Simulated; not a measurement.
Hf3N2: how the plane-wave cutoff moves the results

Computed with DFT PBEsol, scalar-relativistic, plane waves, PAW.

```
CELL_PARAMETERS angstrom
1.56900 0.90706 7.83133
-1.58209 0.95146 7.82882
0.03190 -1.85257 7.82939
ATOMIC_POSITIONS crystal
Hf 0.99734 0.01183 0.98683
Hf 0.78251 0.76319 0.78980
Hf 0.23174 0.21972 0.21299
N 0.40628 0.39454 0.35841
N 0.50390 0.49292 0.51257
```

The Γ-centred k-mesh is 10×10×10 and the occupation rule is Gaussian smearing, 0.1 eV. The spin treatment is unpolarised. The valence charge of the PAW sets is Hf 26, N 5.

The atoms are held and the plane-wave cutoff is swept. Energies are extrapolated to zero smearing and count from the reference run, 600 eV. The cell was strained and its atoms displaced at random, so that forces don't vanish. Spin–orbit coupling is left out. Pressure is positive in compression and holds a correction for the finite cutoff (Pulay stress).

Times are rough; the reference took 4.7 min on 1 thread of Intel(R) Xeon(R) Processor @ 2.70GHz, on a shared host, peak memory 2 GiB.

```csv
cutoff (eV),ΔE (meV/atom),P (GPa),largest change of a force component (eV/Å),plane waves at Γ,wall time (s)
200,4654,-3.19,0.360,453,69
250,?,?,?,?,?
300,167,-0.78,0.023,819,99
350,32.9,-0.66,0.028,1005,150
420,?,?,?,?,?
600,0.00,-0.63,0.000,2303,280
```

Question: Fill in the withheld rows.

Answer: The withheld rows:

```tsv
cutoff (eV)	ΔE (meV/atom)	P (GPa)	largest change of a force component (eV/Å)	plane waves at Γ	wall time (s)
250	976	-1.16	0.037	595	96
420	2.99	-0.60	0.002	1357	170
```